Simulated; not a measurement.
Input and command of a calculation (plane waves; scalar-relativistic PAW potentials unless the input names others):

```yaml
crystal:
  lattice:
    - [6.6450484625, 0.0, 0.0]
    - [-1.6612621156, 5.0957603527, 0.0]
    - [0.0, 0.0, 26.734506721]
  atoms:
    - { symbol: P, position: [0.4468098299, 0.7872393196, 0.317941157] }
    - { symbol: P, position: [0.9468098299, 0.7872393196, 0.317941157] }
    - { symbol: P, position: [0.1968098299, 0.7872393196, 0.3734579102] }
    - { symbol: P, position: [0.6968098299, 0.7872393196, 0.3734579102] }
    - { symbol: P, position: [0.3031901701, 0.2127606804, 0.3958715733] }
    - { symbol: P, position: [0.8031901701, 0.2127606804, 0.3958715733] }
    - { symbol: P, position: [0.0531901701, 0.2127606804, 0.4513883264] }
    - { symbol: P, position: [0.5531901701, 0.2127606804, 0.4513883264] }
    - { symbol: P, position: [0.4435563462, 0.7738938339, 0.4608262082] }
    - { symbol: P, position: [0.9435563462, 0.7738938339, 0.4608262082] }
    - { symbol: P, position: [0.1782050437, 0.712338229, 0.5153751434] }
    - { symbol: P, position: [0.6782050437, 0.712338229, 0.5153751434] }
    - { symbol: P, position: [0.2819290759, 0.1260341662, 0.5445692564] }
    - { symbol: P, position: [0.7819290759, 0.1260341662, 0.5445692564] }
    - { symbol: P, position: [0.0448537468, 0.177734491, 0.5952537821] }
    - { symbol: P, position: [0.5448537468, 0.177734491, 0.5952537821] }
    - { symbol: F, position: [0.0448537468, 0.927734491, 0.6426226573] }
basis:
  ecutwfc: "22.0 Ry"
  xc_grid: 4
kpoints:
  mp_grid: { grid: [5, 6, 1] }
hamiltonian:
  xc: pbe
  dispersion: d3bj
scf:
  occupations: { method: gaussian, width: 0.1 }
output:
  forces: true
  eigenvalues: true
  stress: true
efield:
  axis: 3
  dipole_correction: true
  ramp_width: 0.04
```

```bash
dft run input.yaml --threads 2 --pin off --max-ram 5120MiB --backend cpu --events-out ev --progress --plain --runs-dir out
```

Abridged log:
```
Warning: basis.ecutwfc = 299.32524870 eV is below the records' recommended 420 eV, and the density's cutoff is lower with it unless basis.ecutrho_ratio is high enough to keep the records' density cutoff: compare with a run at a higher cutoff
Pseudopotentials: kind: paw
Pseudopotential: P, paw, valence charge 5, recommended cutoff 420 eV (normal)
Pseudopotential: F, paw, valence charge 7, recommended cutoff 420 eV (normal)
Functional definition: PBE
Crystal: 17 atoms, lattice volume = 905.272 Å³
Basis set: ecut = 299.32524870 eV, 10637 PW (Γ), exchange–correlation on 160×128×640 points (64 copies of the dense FFT grid, shifted against one another)
Bands: 61, of which v1, the nominal top of the filled ones, is band 44 counted from 1 (43 counted from 0)
Symmetry: 1 space group operations
Space group: P1 (ITA 1), of the structure as read, at distance tolerance 9.7e-5 Å
k-points: 16 of 30 (time reversal used)
Initial density: superposition of atomic densities (neutral atoms: chi_scale 0, normalization atom), corrected by the library's trained network
Initial wavefunctions: pseudopotential atomic-orbital guess
Functional: x = pbe(κ = 0.804, μ = 0.21951497), c = pbe(β = 0.06672455)
SCF iter   1: F=—  HF=-12899.166757 eV  |F-HF|=—  |Δ(HF+E_count)|=         —  Δρ=4.99e-3  dr2=2.10e-1  ethr=1.77e-3  p=-0.100 e·Å  D=-1.99e-2 V/Å  ΔV_dip=0.53 eV  dr2_dipole=1.15e-2  V_vac-E_F(+/−)=6.15/5.62 eV  ⟨swp⟩=10.6  Hψ=6289  notcnv=0  defer=8
efield: sawtooth ramp at fractional position 0.9603 (placed from the atoms, in the widest stretch of the axis that holds none; the zero of the levels goes with the place), width 0.0400; the density the first Hamiltonian is built on has a dipole p = -0.100 e·Å; the dipole correction subtracts the counter field D = -1.99e-2 V/Å, which shifts the + side's vacuum level by +0.53 eV against the − side's; the planar-averaged density in the ramp window peaks in size at 2.8e-6 e/Å³
SCF iter   2: F=—  HF=-12899.145654 eV  |F-HF|=—  |Δ(HF+E_count)|=   2.11e-2  Δρ=2.84e-3  dr2=7.94e-2  ethr=2.42e-4  p=-0.151 e·Å  D=-3.02e-2 V/Å  ΔV_dip=0.81 eV  dr2_dipole=3.99e-3  V_vac-E_F(+/−)=6.09/5.28 eV  ⟨swp⟩=2.0  Hψ=1949  notcnv=0  defer=132
SCF iter   3: F=—  HF=-12899.132416 eV  |F-HF|=—  |Δ(HF+E_count)|=   1.32e-2  Δρ=7.77e-4  dr2=1.60e-2  ethr=9.12e-5  p=-0.134 e·Å  D=-2.67e-2 V/Å  ΔV_dip=0.71 eV  dr2_dipole=4.57e-6  V_vac-E_F(+/−)=6.03/5.32 eV  ⟨swp⟩=2.0  Hψ=1540  notcnv=0  defer=132
SCF iter   4: F=—  HF=-12899.130937 eV  |F-HF|=—  |Δ(HF+E_count)|=   1.48e-3  Δρ=4.35e-4  dr2=5.16e-3  ethr=1.84e-5  p=-0.139 e·Å  D=-2.79e-2 V/Å  ΔV_dip=0.74 eV  dr2_dipole=3.12e-4  V_vac-E_F(+/−)=6.03/5.28 eV  ⟨swp⟩=2.1  Hψ=1334  notcnv=0  defer=132
SCF iter   5: F=—  HF=-12899.130677 eV  |F-HF|=—  |Δ(HF+E_count)|=   2.60e-4  Δρ=2.87e-4  dr2=2.79e-3  ethr=5.93e-6  p=-0.142 e·Å  D=-2.84e-2 V/Å  ΔV_dip=0.76 eV  dr2_dipole=3.33e-4  V_vac-E_F(+/−)=6.03/5.27 eV  ⟨swp⟩=2.3  Hψ=1326  notcnv=0  defer=132
SCF iter   6: F=—  HF=-12899.130408 eV  |F-HF|=—  |Δ(HF+E_count)|=   2.70e-4  Δρ=1.23e-4  dr2=4.91e-4  ethr=3.21e-6  p=-0.143 e·Å  D=-2.86e-2 V/Å  ΔV_dip=0.76 eV  dr2_dipole=9.69e-5  V_vac-E_F(+/−)=6.02/5.26 eV  ⟨swp⟩=2.6  Hψ=1275  notcnv=0  defer=132
SCF iter   7: F=—  HF=-12899.130364 eV  |F-HF|=—  |Δ(HF+E_count)|=   4.33e-5  Δρ=4.79e-5  dr2=6.35e-5  ethr=5.65e-7  p=-0.143 e·Å  D=-2.86e-2 V/Å  ΔV_dip=0.76 eV  dr2_dipole=1.47e-5  V_vac-E_F(+/−)=6.03/5.26 eV  ⟨swp⟩=2.6  Hψ=1435  notcnv=0  defer=132
SCF iter   8: F=—  HF=-12899.130364 eV  |F-HF|=—  |Δ(HF+E_count)|=   1.76e-7  Δρ=1.58e-5  dr2=4.99e-6  ethr=7.29e-8  p=-0.142 e·Å  D=-2.84e-2 V/Å  ΔV_dip=0.76 eV  dr2_dipole=4.69e-7  V_vac-E_F(+/−)=6.03/5.27 eV  ⟨swp⟩=2.1  Hψ=1388  notcnv=0  defer=26
SCF iter   9: F=—  HF=-12899.130367 eV  |F-HF|=—  |Δ(HF+E_count)|=   2.51e-6  Δρ=5.86e-6  dr2=4.35e-7  ethr=5.74e-9  p=-0.142 e·Å  D=-2.84e-2 V/Å  ΔV_dip=0.76 eV  dr2_dipole=1.75e-10  V_vac-E_F(+/−)=6.03/5.27 eV  ⟨swp⟩=2.2  Hψ=1489  notcnv=0  defer=26
SCF iter  10: F=—  HF=-12899.130368 eV  |F-HF|=—  |Δ(HF+E_count)|=   8.81e-7  Δρ=2.44e-6  dr2=1.12e-7  ethr=1.15e-10  p=-0.142 e·Å  D=-2.84e-2 V/Å  ΔV_dip=0.76 eV  dr2_dipole=4.79e-10  V_vac-E_F(+/−)=6.03/5.27 eV  ⟨swp⟩=15.4  Hψ=6195  notcnv=0
SCF iter  11: F=-12899.130368 eV  HF=-12899.130368 eV  |F-HF|=3.87e-8  |Δ(HF+E_count)|=   4.26e-7  Δρ=1.08e-6  dr2=1.83e-8  ethr=1.15e-10  p=-0.142 e·Å  D=-2.84e-2 V/Å  ΔV_dip=0.76 eV  dr2_dipole=5.60e-11  V_vac-E_F(+/−)=6.03/5.27 eV  ⟨swp⟩=5.0  Hψ=3057  notcnv=0
SCF 1 converged in 11 iterations: F = -12899.130368 eV  dr2 = 1.83e-8
SCF converged after 11 iterations
Free energy (F): -12899.130368 eV
Harris-Foulkes:  -12899.130368 eV  (|F-HF|=3.87e-8)
Internal energy: -12899.084507 eV  (E = F + TS)
E sigma→0 (E₀):  -12899.107437 eV
Entropy (-TS):   -0.045862 eV (-2.698 meV/atom)
Fermi energy:    -1.255026 eV
Dipole field:    D = -0.028400 V/Å  (p = -0.142080 e·Å, saw-weighted, corrected)
Work function:   Φ+ = 6.0262 eV   Φ− = 5.2669 eV
Levels:          The Fermi level and band energies are counted from a zero that moves with the ramp; work functions are not
  E_disp       = -4.891032  (pairwise vdW)
--- Forces (eV/Å), atoms counted from 1 ---
  atom   1  P      0.00495909    -0.13877948     1.10046133
  atom   2  P      0.00379791    -0.12213407     1.12928124
  atom   3  P      0.01587528     0.33531685    -1.17302019
  atom   4  P     -0.01197732     0.29832798    -1.21970882
  atom   5  P     -0.02509817     0.24294034    -0.27292265
  atom   6  P     -0.00152835     0.17888573    -0.25722339
  atom   7  P      0.06246062    -0.52589371     0.13046387
  atom   8  P      0.01606855    -0.51505850     0.12892993
  atom   9  P     -0.02098863     0.04418795     0.12976883
  atom  10  P      0.02471349     0.06998224     0.00050470
  atom  11  P     -0.01367372    -0.09136154     0.10266055
  atom  12  P     -0.01311185     0.05977415     0.02699056
  atom  13  P      0.45898149    -0.01439587    -0.65736519
  atom  14  P     -0.45826252    -0.43045279    -0.40069357
  atom  15  P      0.94689019    -0.86156130     2.80396427
  atom  16  P     -0.05792096     0.00270552     0.40678947
  atom  17  F     -0.93117943     1.46751603    -1.97888663
--- Stress (GPa, compression-positive) ---
       -1.042092       0.213503      -0.245017
        0.213503      -0.047543       0.362391
       -0.245017       0.362390      -0.415097
  P = ⅓ Tr σ = -0.5016 GPa (-5.016 kbar)
```

Apart from outputs and empty bands, the input differs from a reference run on usual settings in basis.ecutwfc: 420 → "22.0 Ry"; basis.xc_grid: not typed → 4. The reference, at the same geometry (not necessarily relaxed), gave pressure -0.49 GPa (averaged over a cell that holds vacuum), largest force 3.029 eV/Å, no gap on the mesh. This run converged in 11 SCF iterations (reference: 10) with an energy at zero smearing 80.24 meV/atom above the reference's, pressure -0.50 GPa (averaged over a cell that holds vacuum), largest force 3.082 eV/Å, no gap on the mesh. Its cutoff is looser than usual, and the result moved.

The run took 31 s on 2 threads of Arm Neoverse V2 (shared host), peak memory 1.3 GiB.